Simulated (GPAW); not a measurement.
The system is GaSb.

```
Sb Ga
1.0
     0.00000    3.05900    3.05900
     3.05900    0.00000    3.05900
     3.05900    3.05900    0.00000
Sb Ga
1 1
Direct
  0.75000 0.75000 0.75000
  0.00000 0.00000 0.00000
```

```yaml
Program: GPAW 26.7.0
Task: relaxation of cell and atoms
Functional: revPBE
Potentials_or_basis: the program's PAW data sets (release 1.2.1) made for this functional
Cutoff: 600 eV
Basis: pw
k_mesh: 8 × 8 × 8
Occupations: fermi-dirac, width 0.05 eV
Spin: no spin polarisation
```

At the start: pressure 3.5 GPa; volume 28.62 Å³/atom.

Task: Where does the relaxation end?

Result: Over 4 steps the energy falls by 21.7 meV/atom and the volume is 30.71 Å³/atom (+7.3 %); space group F-43m (No. 216, to 0.05 Å).

Step by step:
```csv
step,energy change (eV),largest force (eV/Å),pressure (GPa),volume (Å³)
1,0.0000,0.0000,3.51,57.25
2,-0.0151,0.0000,2.76,58.02
3,-0.0433,0.0000,0.19,61.17
4,-0.0434,0.0000,0.01,61.42
```

Final structure:
```
CELL_PARAMETERS angstrom
0.00000 3.13150 3.13150
3.13150 0.00000 3.13150
3.13150 3.13150 0.00000
ATOMIC_POSITIONS crystal
Sb 0.75000 0.75000 0.75000
Ga 0.00000 0.00000 0.00000
```

Caveat: the real-space grid changes only in steps as the cell moves.

Time and hardware: the revPBE cell relaxation behind this (2 atoms in its input) took 50 s of wall time on one thread of Arm Neoverse V2. The host was shared with other jobs, which can slow a run.
